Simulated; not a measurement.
# Convergence study of FeSe2

Aim: run FeSe2 with the default SCF settings, then change one group of settings at a time and see what moves: the number of iterations, the state or the numbers. FeSe$_{2}$ is taken in its deposited structure (space group Pnnm), 6 atoms in the cell. Source: COD entry 9012125.

Program: an electronic-structure code. Level of theory: DFT PBE, PAW, plane waves, scalar-relativistic. These are calculated values, not measurements.

5 further runs of the same task are left out: 4 that didn't finish, 1 set aside as unsound or not needed.

## 1. The structure to begin with

Symmetry: Pnnm, No. 58, orthorhombic system. Conventional cell: a = 4.804 Å, b = 5.784 Å, c = 3.586 Å, α = 90.00°, β = 90.00°, γ = 90.00°. Fe (site symmetry 2/m) is surrounded by 6 Se at 2.37 to 2.38 Å. Around Se (site symmetry m) lie 3 Fe at 2.37 to 2.38 Å and 1 Se at 2.55 Å.

Structure file:

```cif
data_structure
_symmetry_space_group_name_H-M 'Pnnm'
_symmetry_Int_Tables_number 58
_cell_length_a 4.8040
_cell_length_b 5.7840
_cell_length_c 3.5860
_cell_angle_alpha 90.000
_cell_angle_beta 90.000
_cell_angle_gamma 90.000
_cell_volume 99.64
loop_
_atom_site_label
_atom_site_type_symbol
_atom_site_symmetry_multiplicity
_atom_site_Wyckoff_symbol
_atom_site_fract_x
_atom_site_fract_y
_atom_site_fract_z
_atom_site_occupancy
Fe1 Fe 2 a 0.00000 0.00000 0.00000 1
Se1 Se 4 g 0.21340 0.36900 0.00000 1
```

Labels such as Se6 number the atoms in the order of the input file.

Changes shown after the default run: Broyden, β 0.5, preconditioner LDOS; cutoff 120 eV; Methfessel–Paxton smearing, width 0.15 eV; MSR1 mixing, preconditioner LDOS; cutoff 600 eV; Broyden, β 0.5, history 8, no preconditioner; Broyden, β 0.3, preconditioner local Kerker.

The search for lower states is off throughout, and inputs that name a mixer don't switch to direct minimisation unless they say so. Spin is collinear, with starting moments Fe1 4.00, Fe2 4.00 μB. β is the mixing step of the charge; the magnetisation has a step of its own, which the program sets unless it is named.

## 2. Default SCF settings

input.yaml reads:

```yaml
crystal:
  lattice:
    - [4.804, 0.0, 0.0]
    - [0.0, 5.784, 0.0]
    - [0.0, 0.0, 3.586]
  atoms:
    - { symbol: Fe, position: [0.0, 0.0, 0.0], spin: 4.0 }
    - { symbol: Fe, position: [0.5, 0.5, 0.5], spin: 4.0 }
    - { symbol: Se, position: [0.2134, 0.369, 0.0] }
    - { symbol: Se, position: [0.7866, 0.631, 0.0] }
    - { symbol: Se, position: [0.7134, 0.131, 0.5] }
    - { symbol: Se, position: [0.2866, 0.869, 0.5] }
magnetization:
  spin_polarized: true
hamiltonian:
  xc: pbe
  pseudopotentials: { kind: paw }
basis:
  ecutwfc: 420
kpoints:
  mp_grid: { grid: [5, 4, 6] }
scf:
  occupations: { method: fermi_dirac, width: 0.02 }
  lower_state_search: "off"
output:
  forces: true
  stress: true
  write_density: true
  write_potential: true
  elf: true
  volumetric_format: npy
```

On the command line:

```sh
$ dft run input.yaml --threads 2 --pin off --max-ram 5120MiB --backend cpu --events-out ev --progress --plain --runs-dir out
```

The log of the run:

```text
Engine: dft, aarch64-unknown-linux-gnu
Pseudopotentials: kind: paw
Pseudopotential: Fe, paw, valence charge 16, recommended cutoff 420 eV (normal), Fe.paw
Pseudopotential: Se, paw, valence charge 16, recommended cutoff 420 eV (normal), Se.paw
Functional definition: PBE
  parameter kappa = 0.804
  parameter beta = 0.06672455060314922
  exchange = pbe_x(kappa = kappa, mu = beta*pi^2/3)
  correlation = pbe_c(beta = beta)
Crystal: 6 atoms, lattice volume = 99.642 Å³
Basis set: ecut = 420 eV, 1925 PW (Γ), exchange–correlation on 72×80×48 points (8 copies of the dense FFT grid, shifted against one another)
Bands: 63, of which v1, the nominal top of the filled ones, is band 48 counted from 1 (47 counted from 0)
Symmetry: 8 space group operations
Space group: Pnnm (ITA 58), of the structure as read, at distance tolerance 4.6e-5 Å
Magnetic group: BNS 58.393 (UNI 491), of the structure as read, at distance tolerance 4.6e-5 Å
k-points: 36 of 120
Non-local potential: Fe, projectors of the file, l = 0: 3, l = 1: 2, l = 2: 3, l = 3: 1
Non-local potential: Se, projectors of the file, l = 0: 2, l = 1: 2, l = 2: 3, l = 3: 1
PAW form: soft (Blöchl's): semilocal exchange-correlation on the pseudo side does not see the compensation charge
PAW one-centre angular grid: Fe, 590 points (default); XC on 64 Gauss nodes
PAW one-centre angular grid: Se, 590 points (default); XC on 64 Gauss nodes
Initial density: superposition of atomic densities (chi_scale 0.1, normalization cell, long waves kept (reshape's long-wave potential 0.00 eV rms))
Starting moments: Σ|m| = 8 μB on 2 of 6 sites
Initial wavefunctions: pseudopotential atomic-orbital guess
Functional: x = pbe(κ = 0.804, μ = 0.2195149727645171), c = pbe(β = 0.06672455060314922)
SCF iter   1: F=—  HF=-30845.848729 eV  |F-HF|=—  |Δ(HF+E_count)|=         —  Δρ=2.80e-1 (↑4.66e-2 ↓2.80e-1)  dr2=9.01e1  dr2_m=2.04e1  M=1.264 μB ∫|m|=2.646 μB  β_m=0.30  ethr=3.10e-3  ⟨swp⟩=5.9  Hψ=15865  notcnv=0  defer=13
preconditioner: auto → Kerker (q_TF=auto, 2.711 Å⁻¹)  [metal: Δε(μ)=0.007 eV  Ē_g=11.459 eV  σ=0.020 eV  W_gap=0.08  n_scr=34 (ndim 8)  ℏωp=23.5 eV  f_vac=0.000  D(μ)=4.82/eV (n_scr^D=42)]
spin=Collinear: Kerker preconditioning applied to the charge; magnetization (m = ρ↑ − ρ↓) channel mixes plain (no charge-response kernel on spin).
SCF iter   2: F=—  HF=-30839.546089 eV  |F-HF|=—  |Δ(HF+E_count)|=    6.30e0  Δρ=1.34e-1 (↑1.34e-1 ↓3.40e-2)  dr2=1.31e1  dr2_m=3.53e0  M=4.753 μB ∫|m|=5.982 μB  β_m=0.30  ethr=3.10e-3  ⟨swp⟩=4.1  Hψ=10330  notcnv=0  defer=624
SCF iter   3: F=—  HF=-30837.690047 eV  |F-HF|=—  |Δ(HF+E_count)|=    1.86e0  Δρ=8.75e-2 (↑8.75e-2 ↓7.97e-2)  dr2=2.21e0  dr2_m=5.93e0  M=3.624 μB ∫|m|=5.202 μB  β_m=0.30  ethr=3.10e-3  ⟨swp⟩=3.0  Hψ=9654  notcnv=0  defer=508
Mixer restart at iter 3: flushing history
spin-set hold released at iteration 3 (the charge has settled, or the pull on large starting moments outlasts its swing): the magnetisation degrees of freedom join the quasi-Newton model from the next iteration; the mixer history was flushed
SCF iter   4: F=—  HF=-30837.965271 eV  |F-HF|=—  |Δ(HF+E_count)|=   2.75e-1  Δρ=6.90e-2 (↑6.90e-2 ↓6.77e-2)  dr2=1.67e0  dr2_m=3.98e0  M=3.341 μB ∫|m|=4.840 μB  β_m=0.51  ethr=2.30e-3  ⟨swp⟩=2.2  Hψ=5655  notcnv=0  defer=572
SCF iter   5: F=—  HF=-30839.056049 eV  |F-HF|=—  |Δ(HF+E_count)|=    1.09e0  Δρ=6.95e-2 (↑6.95e-2 ↓1.46e-2)  dr2=4.51e0  dr2_m=9.47e-1  M=1.854 μB ∫|m|=3.287 μB  β_m=0.43  ethr=1.74e-3  ⟨swp⟩=3.0  Hψ=6163  notcnv=0  defer=572
SCF iter   6: F=—  HF=-30838.981066 eV  |F-HF|=—  |Δ(HF+E_count)|=   7.50e-2  Δρ=4.23e-2 (↑4.23e-2 ↓3.51e-2)  dr2=5.61e-1  dr2_m=1.08e0  M=0.686 μB ∫|m|=2.039 μB  β_m=0.72  ethr=1.74e-3  ⟨swp⟩=3.0  Hψ=8081  notcnv=0  defer=628
SCF iter   7: F=—  HF=-30839.006494 eV  |F-HF|=—  |Δ(HF+E_count)|=   2.54e-2  Δρ=4.30e-2 (↑4.30e-2 ↓3.06e-2)  dr2=6.09e-1  dr2_m=1.01e0  M=0.609 μB ∫|m|=1.896 μB  β_m=0.86  ethr=5.84e-4  ⟨swp⟩=2.0  Hψ=4383  notcnv=0  defer=628
SCF iter   8: F=—  HF=-30839.107116 eV  |F-HF|=—  |Δ(HF+E_count)|=   1.01e-1  Δρ=3.41e-2 (↑3.28e-2 ↓3.41e-2)  dr2=1.74e-1  dr2_m=8.77e-1  M=0.336 μB ∫|m|=1.420 μB  β_m=0.93  ethr=5.84e-4  ⟨swp⟩=2.0  Hψ=4523  notcnv=0  defer=628
SCF iter   9: F=—  HF=-30839.247623 eV  |F-HF|=—  |Δ(HF+E_count)|=   1.41e-1  Δρ=2.84e-2 (↑2.79e-2 ↓2.84e-2)  dr2=1.05e-1  dr2_m=6.36e-1  M=0.047 μB ∫|m|=0.910 μB  β_m=0.20  ethr=1.81e-4  ⟨swp⟩=2.0  Hψ=5222  notcnv=0  defer=630
SCF iter  10: F=—  HF=-30839.371866 eV  |F-HF|=—  |Δ(HF+E_count)|=   1.24e-1  Δρ=2.13e-2 (↑2.13e-2 ↓1.49e-2)  dr2=2.02e-1  dr2_m=2.34e-1  M=0.001 μB ∫|m|=0.529 μB  β_m=0.59  ethr=1.09e-4  ⟨swp⟩=2.5  Hψ=5388  notcnv=0  defer=639
SCF iter  11: F=—  HF=-30839.400168 eV  |F-HF|=—  |Δ(HF+E_count)|=   2.83e-2  Δρ=9.63e-3 (↑7.33e-3 ↓9.63e-3)  dr2=2.34e-2  dr2_m=5.58e-2  M=-0.000 μB ∫|m|=0.229 μB  β_m=0.66  ethr=1.09e-4  ⟨swp⟩=2.8  Hψ=8071  notcnv=0  defer=639
SCF iter  12: F=—  HF=-30839.413643 eV  |F-HF|=—  |Δ(HF+E_count)|=   1.35e-2  Δρ=3.44e-3 (↑2.80e-3 ↓3.44e-3)  dr2=1.62e-3  dr2_m=8.39e-3  M=0.000 μB ∫|m|=0.105 μB  β_m=0.79  ethr=2.44e-5  ⟨swp⟩=2.6  Hψ=6999  notcnv=0  defer=644
SCF iter  13: F=—  HF=-30839.415973 eV  |F-HF|=—  |Δ(HF+E_count)|=   2.33e-3  Δρ=7.91e-4 (↑7.91e-4 ↓3.14e-4)  dr2=8.69e-4  dr2_m=1.86e-4  M=0.000 μB ∫|m|=0.021 μB  β_m=0.90  ethr=1.69e-6  ⟨swp⟩=2.0  Hψ=6254  notcnv=0  defer=644
SCF iter  14: F=—  HF=-30839.416151 eV  |F-HF|=—  |Δ(HF+E_count)|=   1.78e-4  Δρ=3.21e-4 (↑1.88e-4 ↓3.21e-4)  dr2=2.02e-4  dr2_m=7.54e-6  M=0.000 μB ∫|m|=0.004 μB  β_m=0.84  ethr=9.05e-7  ⟨swp⟩=2.6  Hψ=6199  notcnv=0  defer=644
SCF iter  15: F=—  HF=-30839.416154 eV  |F-HF|=—  |Δ(HF+E_count)|=   3.24e-6  Δρ=1.05e-4 (↑5.00e-5 ↓1.05e-4)  dr2=2.12e-5  dr2_m=2.55e-6  M=0.000 μB ∫|m|=0.002 μB  β_m=0.88  ethr=2.10e-7  ⟨swp⟩=3.0  Hψ=7133  notcnv=0  defer=644
SCF iter  16: F=—  HF=-30839.416144 eV  |F-HF|=—  |Δ(HF+E_count)|=   9.95e-6  Δρ=8.60e-5 (↑8.60e-5 ↓3.56e-5)  dr2=1.38e-5  dr2_m=8.34e-7  M=0.000 μB ∫|m|=0.001 μB  β_m=0.81  ethr=2.21e-8  ⟨swp⟩=3.0  Hψ=7328  notcnv=0  defer=644
SCF iter  17: F=—  HF=-30839.416144 eV  |F-HF|=—  |Δ(HF+E_count)|=   6.91e-8  Δρ=2.88e-5 (↑2.88e-5 ↓1.38e-5)  dr2=1.56e-6  dr2_m=1.22e-7  M=0.000 μB ∫|m|=0.000 μB  β_m=0.89  ethr=1.44e-8  ⟨swp⟩=1.5  Hψ=4014  notcnv=0  defer=644
SCF iter  18: F=—  HF=-30839.416144 eV  |F-HF|=—  |Δ(HF+E_count)|=   1.80e-7  Δρ=1.16e-5 (↑1.07e-5 ↓1.16e-5)  dr2=4.61e-7  dr2_m=3.45e-9  M=0.000 μB ∫|m|=0.000 μB  β_m=0.87  ethr=1.62e-9  ⟨swp⟩=2.2  Hψ=5340  notcnv=0  defer=644
SCF iter  19: F=—  HF=-30839.416144 eV  |F-HF|=—  |Δ(HF+E_count)|=   7.81e-9  Δρ=6.88e-6 (↑6.88e-6 ↓6.02e-6)  dr2=1.58e-7  dr2_m=7.10e-10  M=-0.000 μB ∫|m|=0.000 μB  β_m=0.94  ethr=4.80e-10  ⟨swp⟩=1.0  Hψ=3894  notcnv=0  defer=644
SCF iter  20: F=-30839.416144 eV  HF=-30839.416144 eV  |F-HF|=1.14e-8  |Δ(HF+E_count)|=   9.23e-9  Δρ=1.85e-6 (↑1.85e-6 ↓1.74e-6)  dr2=1.16e-8  dr2_m=2.97e-11  M=-0.000 μB ∫|m|=0.000 μB  ethr=1.04e-10  ⟨swp⟩=13.4  Hψ=30884  notcnv=0
WARN: the starting moments were not kept: the SCF closed with an absolute magnetisation of 9.8e-6 μB, where they sum to 8 μB in size (2 sites). That is at most 0.1 of that sum. Measured as dr2_m measures the in/out step, that magnetisation stands 2.2e-11 eV from none, at or under the dr2_threshold of 1.0e-7 eV: it is no larger than a step whose dr2_m would equal this threshold. The system may hold no moment; this SCF shows only that its start led to no more than that. To try another start: raise the starting moments (crystal.atoms[].spin, magnetization.per_species, magnetization.initial_magnetization, or on a non-collinear deck that types none of these the spinor_matrix: blocks that start its atoms; where the total moment is fixed, keep their sum and leave initial_magnetization as it is; typed ones take the place of any that the run laid by itself, positive ones on a crystal's lanthanoids without a Hubbard term where scf.initial_density.shell_occupations: [] is typed) or, if the notice of its spin-set hold's release reads "site moments contracting" or "site moments show no strong build", lengthen the hold (scf.mixing.spin_hold: { on: { confirm: 4 } }). Each may lead to a state that holds a moment. A second SCF, from the converged charge density, with the starting moments and any scf.initial_density.shell_occupations laid on it anew, would have followed, and was not run: the deck does not ask for one (magnetization.retry_lost_moments is false, the default). To let it run, set magnetization.retry_lost_moments: true and run the deck again, where that key's refused combinations let it; where memory then withholds it, that run's warning says so.
SCF 1 converged in 20 iterations: F = -30839.416144 eV  dr2 = 1.16e-8
SCF converged after 20 iterations
Magnetization: -0.0000 μB (48.0000 up, 48.0000 down)
Absolute magnetization: 0.0000 μB (∫|ρ↑−ρ↓|, with the PAW one-centre terms)
Spin contamination: 0.0000 ħ² per cell (⟨S²⟩ above its minimum at these occupations)
Per-site moments (μB) at R_I (Å): [(-1.821606176337784e-6, 0.9766934136047516), (-1.8216061764094619e-6, 0.9766934136047514), (5.977692617346991e-7, 0.9766934136047516), (5.977692617925517e-7, 0.9766934136047516), (5.977692617845422e-7, 0.9766934136047516), (5.977692617745393e-7, 0.9766934136047514)]
Free energy (F): -30839.416144 eV
Harris-Foulkes:  -30839.416144 eV  (|F-HF|=1.14e-8)
Internal energy: -30839.416141 eV  (E = F + TS)
E sigma→0 (E₀):  -30839.416143 eV
Entropy (-TS):   -0.000004 eV (-0.001 meV/atom)
Fermi energy:    13.767167 eV
--- Per-component energies (eV) ---
  E_band       = -1814.672993
  E_kinetic    = 1186.032030
  E_local      = -13375.998450  (includes V_loc(G=0)·N_el)
  E_nonlocal   = -1944.935347
  E_hartree    = 6373.739333
  E_xc         = -655.773482
  E_vxc        = -701.163423  (∫ρ·V_xc dr)
  E_paw        = -10379.927724  (= ΣΔE_a)
  E_vpaw       = 273.923071  (= ΣTr[D̂ρ^β])
  E_aug_tail   = -0.000526  (compensation charges beyond the density's cutoff)
  E_ewald      = -12042.551974
  E_smearing   = -0.000004  (= −TS)
  E_closure    = -0.000000  (closes the sum)
  Σ components = -30839.416144   (vs F -30839.416144, Δ=0.00e0)
--- Forces (eV/Å), atoms counted from 1 ---
  atom   1  Fe    -0.00000000     0.00000000     0.00000000
  atom   2  Fe     0.00000000     0.00000000    -0.00000000
  atom   3  Se     0.24850007    -0.07906230    -0.00000000
  atom   4  Se    -0.24850007     0.07906230     0.00000000
  atom   5  Se     0.24850007     0.07906230     0.00000000
  atom   6  Se    -0.24850007    -0.07906230    -0.00000000
  max |Σ_I F_I| component: 1.58e-30 eV/Å
--- Stress (GPa, compression-positive) ---
        0.275151      -0.000000      -0.000000
       -0.000000      -0.001250       0.000000
       -0.000000       0.000000       0.195082
  P = ⅓ Tr σ = 0.1563 GPa (1.563 kbar)
--- Band table (eV; the first three rows and the last of 72) ---
  k-point 0 ↑: bands = ["-72.9784", "-72.9784", "-39.1712", "-39.1706", "-39.0632", "-39.0629", "-39.0075", "-39.0068", "-34.9296", "-34.9286", "-34.8911", "-34.8897", "-34.8885", "-34.8864", "-34.8790", "-34.8778", "-34.8683", "-34.8652", "-34.8570", "-34.8559", "-34.7726", "-34.7725", "-34.7712", "-34.7711", "-34.7694", "-34.7684", "-34.7668", "-34.7668", "-2.5616", "-0.3471", "0.7078", "1.2638", "6.5168", "7.7489", "8.8483", "8.9587", "10.0077", "10.1562", "10.2808", "10.4574", "10.5058", "12.3077", "12.5607", "12.7101", "12.7382", "12.7550", "12.7763", "13.1310", "14.4241", "14.7325", "16.1006", "16.3002", "16.6037", "16.8091", "18.5096", "18.7459", "20.3027", "20.4391", "20.8994", "22.2429", "22.6690", "22.8091", "24.7856"]
  k-point 1 ↑: bands = ["-72.9784", "-72.9783", "-39.1711", "-39.1706", "-39.0632", "-39.0629", "-39.0084", "-39.0079", "-34.9293", "-34.9285", "-34.8911", "-34.8898", "-34.8884", "-34.8866", "-34.8789", "-34.8778", "-34.8683", "-34.8656", "-34.8568", "-34.8559", "-34.7721", "-34.7721", "-34.7710", "-34.7709", "-34.7700", "-34.7692", "-34.7667", "-34.7666", "-2.3454", "-0.3461", "0.8106", "1.3002", "6.7953", "7.7495", "8.7496", "8.9201", "9.1802", "10.0166", "10.0767", "10.4843", "10.8101", "11.1798", "12.2263", "12.5706", "12.6332", "12.6594", "13.3019", "13.4022", "14.5459", "14.7777", "15.3237", "15.9663", "16.2738", "16.3348", "19.4528", "19.5686", "19.6539", "21.6413", "22.1614", "22.1724", "22.2755", "23.3589", "23.8737"]
  k-point 2 ↑: bands = ["-72.9783", "-72.9782", "-39.1708", "-39.1706", "-39.0631", "-39.0630", "-39.0103", "-39.0099", "-34.9288", "-34.9283", "-34.8909", "-34.8902", "-34.8882", "-34.8872", "-34.8784", "-34.8777", "-34.8681", "-34.8667", "-34.8564", "-34.8559", "-34.7714", "-34.7713", "-34.7710", "-34.7708", "-34.7706", "-34.7705", "-34.7664", "-34.7663", "-1.7600", "-0.4970", "1.0558", "1.3487", "7.3187", "7.6000", "8.5400", "8.5426", "9.0409", "9.2947", "9.4331", "10.2268", "10.4174", "11.2858", "12.0579", "12.1197", "12.5684", "12.7795", "13.2598", "13.3251", "14.3959", "14.7250", "14.9053", "15.3404", "15.3457", "15.9939", "18.6002", "20.0489", "21.0836", "21.8023", "22.6210", "23.4090", "23.7795", "23.9625", "24.3998"]
  k-point 35 ↓: bands = ["-72.9782", "-72.9782", "-39.1707", "-39.1707", "-39.0631", "-39.0631", "-39.0111", "-39.0111", "-34.9283", "-34.9283", "-34.8906", "-34.8906", "-34.8888", "-34.8888", "-34.8769", "-34.8769", "-34.8671", "-34.8671", "-34.8567", "-34.8567", "-34.7728", "-34.7728", "-34.7695", "-34.7695", "-34.7692", "-34.7692", "-34.7674", "-34.7674", "-0.5626", "-0.5626", "0.6911", "0.6911", "6.7005", "6.7005", "7.4174", "7.4174", "10.1438", "10.1438", "10.5510", "10.5510", "11.1526", "11.1526", "12.2066", "12.2066", "12.8994", "12.8994", "13.0933", "13.0933", "14.6087", "14.6087", "15.2211", "15.2211", "15.8492", "15.8492", "19.3925", "19.3925", "19.7870", "19.7870", "22.0527", "22.0527", "22.7529", "22.7529", "25.4161"]
```

Wall time 24 s (2 threads of Arm Neoverse V2, shared host); peak memory 0.6 GiB.

The reference: 20 iterations with the default settings (MSR1 mixing, preconditioner Kerker); non-magnetic, a gap of 0.32 eV on the k-mesh.

Density in a lattice plane of the grid's cell (edges 4.80 and 5.78 Å, at 0.000 of the third edge), which holds Fe and Se.

Ten even steps from ' ' (0.04 e/Å³) to '@' (37.31 e/Å³):
```
++--..                              ..--
....                                    
                                        
                                        
                                        
                            ..::--..    
                            ::##@@==..  
                            ::**%%==..  
                              ......    
                                        
      ......                            
    ..==%%**::                          
    ..==@@##::                          
      ..--::..                          
                                        
                                        
                                        
..                                    ..
++--..                              ..--
@@**::                              ::**
```
Columns run along the first of these edges and rows up along the second, over one cell in 20 and 20 even steps from the bottom left corner. Atoms in the plane (fractional): Fe at (0.00, 0.00), Se at (0.21, 0.37), Se at (0.79, 0.63).

ELF in the same plane.

Values, 12 rows by 10 columns:
```
0.57 0.42 0.17 0.17 0.07 0.02 0.07 0.22 0.19 0.30
0.17 0.19 0.18 0.12 0.05 0.04 0.22 0.57 0.66 0.33
0.57 0.19 0.08 0.05 0.04 0.14 0.53 0.71 0.77 0.81
0.65 0.18 0.05 0.05 0.06 0.28 0.67 0.48 0.22 0.65
0.64 0.38 0.40 0.35 0.15 0.25 0.68 0.56 0.24 0.64
0.66 0.70 0.70 0.71 0.48 0.18 0.48 0.71 0.70 0.70
0.64 0.64 0.24 0.56 0.68 0.25 0.15 0.35 0.40 0.38
0.65 0.65 0.22 0.48 0.67 0.28 0.06 0.05 0.05 0.18
0.57 0.81 0.77 0.71 0.53 0.14 0.04 0.05 0.08 0.19
0.17 0.33 0.66 0.57 0.22 0.04 0.05 0.12 0.18 0.19
0.57 0.30 0.19 0.22 0.07 0.02 0.07 0.17 0.17 0.42
0.89 0.62 0.21 0.18 0.07 0.02 0.07 0.18 0.21 0.62
```
Columns run along the first of these edges and rows up along the second, over one cell in 10 and 12 even steps from the bottom left corner. Atoms in the plane (fractional): Fe at (0.00, 0.00), Se at (0.21, 0.37), Se at (0.79, 0.63).

Both are smooth fields of the valence electrons: close to the nuclei they are not physical.

Outside the cores ELF peaks at 0.84 on the Se–Fe line, 0.9 Å from Se; 0.74 in the shell around Se, 0.8 Å from Se.

## 3. Broyden, β 0.5, preconditioner LDOS

Changes to input.yaml since step 2:

```diff
@@ -24,2 +24,5 @@
   lower_state_search: "off"
+  algorithm: density_mixing
+  max_iter: 70
+  mixing: { algorithm: broyden, beta: 0.5, preconditioner: ldos }
 output:
@@ -27,5 +30 @@
   stress: true
-  write_density: true
-  write_potential: true
-  elf: true
-  volumetric_format: npy
```

On the command line:

```sh
$ dft run input.yaml --threads 2 --pin off --max-ram 5120MiB --backend cpu --events-out ev --progress --plain --runs-dir out
```

The log of the run (excerpt; [...] marks lines left out):

```text
[... 22 lines as in an earlier run ...]
Starting moments: Σ|m| = 8 μB on 2 of 6 sites
[... 2 lines as in an earlier run ...]
spin=Collinear: LDOS preconditioning applied to the charge; magnetization (m = ρ↑ − ρ↓) channel mixes plain (no charge-response kernel on spin).
SCF iter   1: F=—  HF=-30845.848729 eV  |F-HF|=—  |Δ(HF+E_count)|=         —  Δρ=2.80e-1 (↑4.66e-2 ↓2.80e-1)  dr2=9.01e1  dr2_m=2.04e1  M=1.264 μB ∫|m|=2.646 μB  β_m=0.50  ethr=3.10e-3  ⟨swp⟩=5.9  Hψ=15865  notcnv=0  defer=13
[...]
spin-set hold released at iteration 2 (the charge has settled, or the pull on large starting moments outlasts its swing): the magnetisation degrees of freedom join the quasi-Newton model from the next iteration; the mixer history was flushed
[...]
SCF iter  20: F=-30839.416144 eV  HF=-30839.416144 eV  |F-HF|=4.26e-10  |Δ(HF+E_count)|=   9.36e-9  Δρ=2.54e-7 (↑2.54e-7 ↓2.07e-7)  dr2=2.17e-11  dr2_m=3.61e-11  M=-0.000 μB ∫|m|=0.000 μB  ethr=1.00e-12  ⟨swp⟩=1.0  Hψ=12176  notcnv=0
WARN: the starting moments were not kept: the SCF closed with an absolute magnetisation of 2.2e-5 μB, where they sum to 8 μB in size (2 sites). That is at most 0.1 of that sum. Measured as dr2_m measures the in/out step, that magnetisation stands 1.6e-10 eV from none, at or under the [...]
this state was not tested for a lower state beside it, because the mixer in use, unlike msr1, does not test its closes by its own steps (another_mixer; see scf.mixing.algorithm and scf.lower_state_search)
SCF converged after 20 iterations
Magnetization: -0.0000 μB (48.0000 up, 48.0000 down)
Absolute magnetization: 0.0000 μB (∫|ρ↑−ρ↓|, with the PAW one-centre terms)
Spin contamination: 0.0000 ħ² per cell (⟨S²⟩ above its minimum at these occupations)
Per-site moments (μB) at R_I (Å): [(2.4161765338902407e-6, 0.9766934136047516), (2.4161765337800586e-6, 0.9766934136047514), (-9.240418871060787e-7, 0.9766934136047516), (-9.240418869784481e-7, 0.9766934136047516), (-9.240418869193589e-7, 0.9766934136047516), (-9.240418870735615e-7, [...]
Free energy (F): -30839.416144 eV
[...]
E sigma→0 (E₀):  -30839.416143 eV
Entropy (-TS):   -0.000004 eV (-0.001 meV/atom)
Fermi energy:    13.767196 eV
[... 28 lines left out: energy terms, forces, stress ...]
```

Wall time 24 s (2 threads of Arm Neoverse V2, shared host); peak memory 0.59 GiB.

20 iterations, as in the default run; the same free energy.

[end of part 1 of 2]
